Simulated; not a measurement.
# CaGe2 (R-3m): convergence with scf convergence dr2 threshold

Aim: find how far scf convergence dr2 threshold must go before the results for CaGe2 settle, at r2SCAN. This setting moves, with any that are tied to it; all else stays.

Program: an electronic-structure code. These are calculated values, not measurements. Logs are shortened: lines on timing, memory, paths and dates and some standing lists are left out, and cuts for length are marked.

**1. The structure**

Symmetry: R-3m, No. 166, trigonal system. Conventional cell: a = 3.975 Å, b = 3.975 Å, c = 15.743 Å, α = 90.00°, β = 90.00°, γ = 120.00°. Ge (site symmetry 3m) has 3 Ge at 2.54 Å as nearest neighbours. Ca (site symmetry -3m) has 8 Ge at 3.09 to 3.17 Å as nearest neighbours.

The cell comes from a database or a generator and needn't be the stable form of this composition.

**2. With scf convergence dr2 threshold 0.01**

Contents of input.yaml:

```yaml
crystal:
  lattice:
    - [1.9876862757, 1.1475912063, 5.24761059]
    - [-1.9876862757, 1.1475912063, 5.24761059]
    - [0.0, -2.2951824126, 5.24761059]
  atoms:
    - { symbol: Ge, position: [0.201476, 0.201476, 0.201476] }
    - { symbol: Ge, position: [0.798524, 0.798524, 0.798524] }
    - { symbol: Ca, position: [0.0, 0.0, 0.0] }
hamiltonian:
  xc: r2scan
  pseudopotentials: { kind: paw_fr }
magnetization:
  noncollinear: true
  spin_orbit: true
kpoints:
  mp_grid: { grid: [7, 7, 7] }
scf:
  occupations: { method: fermi_dirac, width: 0.1 }
  convergence: { dr2_threshold: 0.01 }
output:
  forces: true
  stress: true
  eigenvalues: true
```

Potentials or basis: built-in PAW.

Launch:

```console
$ dft run input.yaml --threads 2 --pin off --max-ram 5632MiB --backend cpu --events-out ev --progress --plain --runs-dir out
```

It took 38 s on 2 threads of Intel Xeon at 2.50GHz (Skylake/Cascade Lake), shared host; peak memory 0.83 GiB.

What came out:

```yaml
Free_energy: -10423.1158 eV
Pressure: -0.1 GPa
Largest_force: 0.036 eV/Å
Band_gap_on_the_k_mesh: none (metal or under the smearing width)
```

**3. With scf convergence dr2 threshold 0.001**

input.yaml, as its differences from that of step 2:

```diff
@@ -19,3 +19,3 @@
   occupations: { method: fermi_dirac, width: 0.1 }
-  convergence: { dr2_threshold: 0.01 }
+  convergence: { dr2_threshold: 0.001 }
 output:
```

Potentials or basis: built-in PAW.

Launch:

```console
$ dft run input.yaml --threads 2 --pin off --max-ram 5632MiB --backend cpu --events-out ev --progress --plain --runs-dir out
```

Wall time 41 s (2 threads of Intel Xeon at 2.50GHz (Skylake/Cascade Lake), shared host); peak memory 0.84 GiB.

What came out:

```yaml
Free_energy: -10423.1163 eV
Pressure: -0.1 GPa
Largest_force: 0.016 eV/Å
Band_gap_on_the_k_mesh: none (metal or under the smearing width)
```

**4. With scf convergence dr2 threshold 0.0001**

input.yaml, as its differences from that of step 3:

```diff
@@ -19,3 +19,3 @@
   occupations: { method: fermi_dirac, width: 0.1 }
-  convergence: { dr2_threshold: 0.001 }
+  convergence: { dr2_threshold: 0.0001 }
 output:
```

Launch:

```console
$ dft run input.yaml --threads 2 --pin off --max-ram 5632MiB --backend cpu --events-out ev --progress --plain --runs-dir out
```

It took 43 s on 2 threads of Intel Xeon at 2.50GHz (Skylake/Cascade Lake), shared host; peak memory 0.83 GiB.

Results:

- Free energy: -10423.1163 eV
- Pressure: -0.1 GPa
- Largest force: 0.016 eV/Å
- Band gap on the k mesh: none (metal or under the smearing width)

**5. With scf convergence dr2 threshold 1e-05**

input.yaml, as its differences from that of step 4:

```diff
@@ -19,3 +19,3 @@
   occupations: { method: fermi_dirac, width: 0.1 }
-  convergence: { dr2_threshold: 0.0001 }
+  convergence: { dr2_threshold: 1.0e-05 }
 output:
```

Launch:

```console
$ dft run input.yaml --threads 2 --pin off --max-ram 5632MiB --backend cpu --events-out ev --progress --plain --runs-dir out
```

Run time: 45 s. Hardware: 2 threads of Intel Xeon at 2.50GHz (Skylake/Cascade Lake), shared host; peak memory 0.84 GiB.

What came out:

```
Free energy            : -10423.1163 eV
Pressure               : -0.1 GPa
Largest force          : 0.017 eV/Å
Band gap on the k mesh : none (metal or under the smearing width)
```

**6. With scf convergence dr2 threshold 1e-06**

input.yaml, as its differences from that of step 5:

```diff
@@ -19,3 +19,3 @@
   occupations: { method: fermi_dirac, width: 0.1 }
-  convergence: { dr2_threshold: 1.0e-05 }
+  convergence: { dr2_threshold: 1.0e-06 }
 output:
```

Potentials or basis: built-in PAW.

Launch:

```console
$ dft run input.yaml --threads 2 --pin off --max-ram 5632MiB --backend cpu --events-out ev --progress --plain --runs-dir out
```

Wall time 45 s (2 threads of Intel Xeon at 2.50GHz (Skylake/Cascade Lake), shared host); peak memory 0.85 GiB.

The run converged. Its results:

| Quantity | Value |
| --- | --- |
| Free energy | -10423.1163 eV |
| Pressure | -0.1 GPa |
| Largest force | 0.017 eV/Å |
| Band gap on the k mesh | none (metal or under the smearing width) |

**7. With scf convergence dr2 threshold 1e-07**

input.yaml, as its differences from that of step 6:

```diff
@@ -19,3 +19,3 @@
   occupations: { method: fermi_dirac, width: 0.1 }
-  convergence: { dr2_threshold: 1.0e-06 }
+  convergence: { dr2_threshold: 1.0e-07 }
 output:
```

Launch:

```console
$ dft run input.yaml --threads 2 --pin off --max-ram 5632MiB --backend cpu --events-out ev --progress --plain --runs-dir out
```

It took 46 s on 2 threads of Intel Xeon at 2.50GHz (Skylake/Cascade Lake), shared host; peak memory 0.84 GiB.

Results (log left out):

- Free energy: -10423.1163 eV
- Pressure: -0.1 GPa
- Largest force: 0.017 eV/Å
- Band gap on the k mesh: none (metal or under the smearing width)

**8. With scf convergence dr2 threshold 1e-09**

input.yaml, as its differences from that of step 7:

```diff
@@ -19,3 +19,3 @@
   occupations: { method: fermi_dirac, width: 0.1 }
-  convergence: { dr2_threshold: 1.0e-07 }
+  convergence: { dr2_threshold: 1.0e-09 }
 output:
```

Launch:

```console
$ dft run input.yaml --threads 2 --pin off --max-ram 5632MiB --backend cpu --events-out ev --progress --plain --runs-dir out
```

Run time: 50 s. Hardware: 2 threads of Intel Xeon at 2.50GHz (Skylake/Cascade Lake), shared host; peak memory 0.85 GiB.

The run converged. Its results:

| Item | Value |
| --- | --- |
| Free energy | -10423.1163 eV |
| Pressure | -0.1 GPa |
| Largest force | 0.017 eV/Å |
| Band gap on the k mesh | none (metal or under the smearing width) |

**9. With scf convergence dr2 threshold 1e-11**

input.yaml, as its differences from that of step 8:

```diff
@@ -19,3 +19,3 @@
   occupations: { method: fermi_dirac, width: 0.1 }
-  convergence: { dr2_threshold: 1.0e-09 }
+  convergence: { dr2_threshold: 1.0e-11 }
 output:
```

Potentials or basis: built-in PAW.

Launch:

```console
$ dft run input.yaml --threads 2 --pin off --max-ram 5632MiB --backend cpu --events-out ev --progress --plain --runs-dir out
```

Output:

```text
Warning: RAYON_NUM_THREADS=2 ignored (pool sized by the plan → 2); use --threads N
basis.fft_grid_basis auto: the FFT boxes are laid along the combinations [[1, 0, -1], [0, 1, -1], [0, 0, 1]] of the cell's own vectors, 3.975, 3.975 and 5.728 Å long. The dense box has 30×30×45 points. Along the cell's own vectors, as sized, it would have 45×45×45, 2.25 times as many. Of the 12 symmetry operations that the crystal satisfies within crystal.symmetry.tolerance (time reversal apart; of a slab, those that keep its plane) the dense box along the cell's own vectors carries 12, and the one as laid loses 8 of those. basis.fft_grid_basis: typed keeps the cell's own vectors: state it where this run's energies or levels are differenced outside the engine with another run's, or held beside a run that keeps those vectors.
Engine: dft, x86_64-unknown-linux-gnu
Pseudopotentials: kind: paw_fr
Pseudopotential: Ge, paw_fr, valence charge 14, recommended cutoff 500 eV (meta_gga), Ge.paw#standard-fr
Pseudopotential: Ca, paw_fr, valence charge 10, recommended cutoff 500 eV (meta_gga), Ca.paw#standard-fr
Functional definition: r2SCAN
  parameter k0 = 0.174
  parameter k1 = 0.065
  parameter a1 = 4.9479
  exchange = r2scan_x(k0 = k0, k1 = k1, a1 = a1)
  correlation = r2scan_c
non-collinear run that drives no moment, with spin-orbit: no starting moment large enough to seed its density (crystal.atoms[].spin), no starting occupations that ask for one, no magnetisation constraint and no magnetic field, so the semilocal B_xc is pinned to zero
Crystal: 3 atoms, lattice volume = 71.820 Å³
Basis set: ecut = 500 eV, 1837 PW (Γ), FFT grids on a1−a3, a2−a3, a3, exchange–correlation on 120×120×180 points (64 copies of the dense FFT grid, shifted against one another)
Bands: 46, of which v1, the nominal top of the filled ones, is band 38 counted from 1 (37 counted from 0)
Symmetry: 12 space group operations + 12 with time reversal
Magnetic group: BNS 166.98 (UNI 1328), of the structure as read, at distance tolerance 4.2e-5 Å
k-points: 44 of 343
Projection manifold: j_resolved (fully-relativistic pseudo-atomic orbitals)
Non-local potential: Ge, projectors of the file, l = 0: 2, l = 1: 4, l = 2: 6, l = 3: 2
Non-local potential: Ca, projectors of the file, l = 0: 3, l = 1: 4, l = 2: 4
PAW form: soft (Blöchl's): semilocal exchange-correlation on the pseudo side does not see the compensation charge
PAW frozen core: Ge, regenerated for the run's functional (the file was generated under x = pbe(κ = 0.804, μ = 0.2195149727645171), c = pbe(β = 0.06672455060314922))
PAW frozen core: Ca, regenerated for the run's functional (the file was generated under x = pbe(κ = 0.804, μ = 0.2195149727645171), c = pbe(β = 0.06672455060314922))
PAW one-centre angular grid: Ge, 590 points (default); XC on 269 of its mesh's 2687 points in the sphere
PAW one-centre angular grid: Ca, 302 points (default); XC on 224 Gauss nodes
Initial density: superposition of atomic densities (chi_scale 0.1, normalization cell, long waves kept (reshape's long-wave potential 0.01 eV rms))
Initial wavefunctions: pseudopotential atomic-orbital guess
Functional: x = r2scan, c = r2scan; τ floored in thin density (d = 2e-4 eV/Å³)
SCF iter   1: F=—  HF=-10423.688208 eV  |F-HF|=—  |Δ(HF+E_count)|=         —  Δρ=4.48e-2  dr2=3.12e0  dr2_τ=1.32e-2  dr2_m=0.00e0 (ungated)  ethr=3.10e-3  |M|=0.00e0 ∫|m|=0.00e0 μB  |m|>n=0.0e0 m-floor=0.0e0 τ_xc=0.0e0  β_m=0.30  ⟨swp⟩=9.8  Hψ=5213  notcnv=0
preconditioner: auto → Kerker (q_TF=auto, 2.454 Å⁻¹)  [metal: Δε(μ)=0.076 eV  Ē_g=20.217 eV  σ=0.100 eV  W_gap=0.19  n_scr=22 (ndim 8)  ℏωp=26.3 eV  f_vac=0.000  D(μ)=0.91/eV (n_scr^D=2)]
[... 19 lines left out ...]
  site 1: m = (+0.0000, +0.0000, +0.0000) μB, |m| = 0.0000 μB  (R = 1.05 Å)
  site 2: m = (+0.0000, +0.0000, +0.0000) μB, |m| = 0.0000 μB  (R = 1.28 Å)
Free energy (F): -10423.116344 eV
Harris-Foulkes:  -10423.116344 eV  (|F-HF|=0.00e0)
Internal energy: -10423.102268 eV  (E = F + TS)
E sigma→0 (E₀):  -10423.109306 eV
Entropy (-TS):   -0.014076 eV (-4.692 meV/atom)
Fermi energy:    8.805823 eV
--- Per-component energies (eV) ---
  E_band       = -446.291679
  E_kinetic    = 500.894396
  E_local      = -5801.661747  (includes V_loc(G=0)·N_el)
  E_nonlocal   = 902.041897
  E_hartree    = 2487.191919
  E_xc         = -275.638956
  E_vxc        = -330.506671  (∫ρ·V_xc dr)
  E_paw        = -4925.162288  (= ΣΔE_a)
  E_vpaw       = -710.704730  (= ΣTr[D̂ρ^β])
  E_aug_tail   = 0.000026  (compensation charges beyond the density's cutoff)
  E_vtau       = 19.261302  (kinetic-family band-sum trace: ∫τ·v_τ [+ j·A + Jᵃ·Aᵃ] dr)
  E_ewald      = -3308.405907
  E_core_change = -2.361609  (= ΣΔE_core)
  E_smearing   = -0.014076  (= −TS)
  E_closure    = -0.000000  (closes the sum)
  Σ components = -10423.116344   (vs F -10423.116344, Δ=0.00e0)
--- Forces (eV/Å), atoms counted from 1 ---
  atom   1  Ge    -0.00000000    -0.00000000    -0.01699836
  atom   2  Ge     0.00000000     0.00000000     0.01699836
  atom   3  Ca    -0.00000000     0.00000000     0.00000000
  max |Σ_I F_I| component: 4.63e-18 eV/Å
--- Stress (GPa, compression-positive) ---
       -0.067732      -0.000000      -0.000000
       -0.000000      -0.067732      -0.000000
       -0.000000      -0.000000      -0.298454
  P = ⅓ Tr σ = -0.1446 GPa (-1.446 kbar)
--- Band table (eV; the first three rows and the last of 44) ---
  k-point 0: bands = ["-34.4204", "-34.4204", "-16.7488", "-16.7488", "-16.6980", "-16.6980", "-16.6941", "-16.6941", "-16.6686", "-16.6686", "-16.1757", "-16.1757", "-16.1574", "-16.1574", "-16.1119", "-16.1119", "-16.0494", "-16.0494", "-16.0335", "-16.0335", "-16.0272", "-16.0272", "-14.7969", "-14.7969", "-14.4357", "-14.4357", "-14.4124", "-14.4124", "-3.5419", "-3.5419", "3.4350", "3.4350", "6.1840", "6.1840", "7.7107", "7.7107", "7.8598", "7.8598", "10.0132", "10.0132", "11.8441", "11.8441", "11.8509", "11.8509", "12.0156", "12.0156"]
  k-point 1: bands = ["-34.4189", "-34.4189", "-16.7460", "-16.7460", "-16.7060", "-16.7060", "-16.6849", "-16.6849", "-16.6677", "-16.6677", "-16.1732", "-16.1732", "-16.1584", "-16.1584", "-16.1072", "-16.1072", "-16.0606", "-16.0606", "-16.0308", "-16.0308", "-16.0284", "-16.0284", "-14.8029", "-14.8029", "-14.4390", "-14.4390", "-14.4232", "-14.4232", "-3.2889", "-3.2889", "3.2341", "3.2341", "6.3843", "6.3843", "6.6092", "6.6092", "7.4154", "7.4154", "10.5903", "10.5903", "11.1145", "11.1145", "11.5209", "11.5209", "12.3762", "12.3762"]
  k-point 2: bands = ["-34.4155", "-34.4155", "-16.7397", "-16.7397", "-16.7116", "-16.7116", "-16.6762", "-16.6762", "-16.6664", "-16.6664", "-16.1666", "-16.1666", "-16.1599", "-16.1599", "-16.0978", "-16.0978", "-16.0774", "-16.0774", "-16.0376", "-16.0376", "-16.0269", "-16.0269", "-14.8185", "-14.8185", "-14.4618", "-14.4618", "-14.4299", "-14.4299", "-2.5649", "-2.5649", "2.3178", "2.3178", "5.5157", "5.5157", "6.7421", "6.7421", "7.0686", "7.0686", "9.4582", "9.4582", "10.3310", "10.3310", "11.8576", "11.8576", "12.6460", "12.6460"]
  k-point 43: bands = ["-34.4188", "-34.4188", "-16.7463", "-16.7463", "-16.7051", "-16.7051", "-16.6850", "-16.6850", "-16.6666", "-16.6666", "-16.1738", "-16.1738", "-16.1559", "-16.1559", "-16.1076", "-16.1076", "-16.0610", "-16.0610", "-16.0303", "-16.0303", "-16.0283", "-16.0283", "-14.8094", "-14.8094", "-14.4475", "-14.4475", "-14.4257", "-14.4257", "-3.0198", "-3.0198", "2.1599", "2.1599", "6.1485", "6.1485", "7.7287", "7.7287", "8.9179", "8.9179", "10.1899", "10.1899", "10.6044", "10.6044", "10.7370", "10.7370", "11.8818", "11.8818"]
```

Wall time 56 s (2 threads of Intel Xeon at 2.50GHz (Skylake/Cascade Lake), shared host); peak memory 0.84 GiB.

Results:

* Free energy: -10423.1163 eV
* Pressure: -0.1 GPa
* Largest force: 0.017 eV/Å
* Band gap on the k mesh: none (metal or under the smearing width)

**10. Summary**

| scf convergence dr2 threshold | energy less the tightest run, at zero smearing (meV/atom) | largest force (eV/Å) | SCF cycles | CPU time (s) | peak memory (GiB) |
| --- | --- | --- | --- | --- | --- |
| 0.01 | 0.17 | 0.036 | 5 | 74 | 0.83 |
| 0.001 | 0.00 | 0.016 | 7 | 79 | 0.84 |
| 0.0001 | 0.00 | 0.016 | 7 | 83 | 0.83 |
| 1e-05 | 0.00 | 0.017 | 8 | 85 | 0.84 |
| 1e-06 | 0.00 | 0.017 | 9 | 87 | 0.85 |
| 1e-07 | 0.00 | 0.017 | 10 | 90 | 0.84 |
| 1e-09 | 0.00 | 0.017 | 11 | 97 | 0.85 |
| 1e-11 | 0.00 | 0.017 | 13 | 110 | 0.84 |

Against the tightest run, the energy stays within 1 meV/atom from 0.01 on; the largest force stays within 0.005 eV/Å from 0.001 on. The tightest run that finished is the yardstick and may itself not be fully converged.

Caveats: the PAW data sets come from PBE, with cores solved anew for the run's functional, which leaves a small shift of forces and pressure.
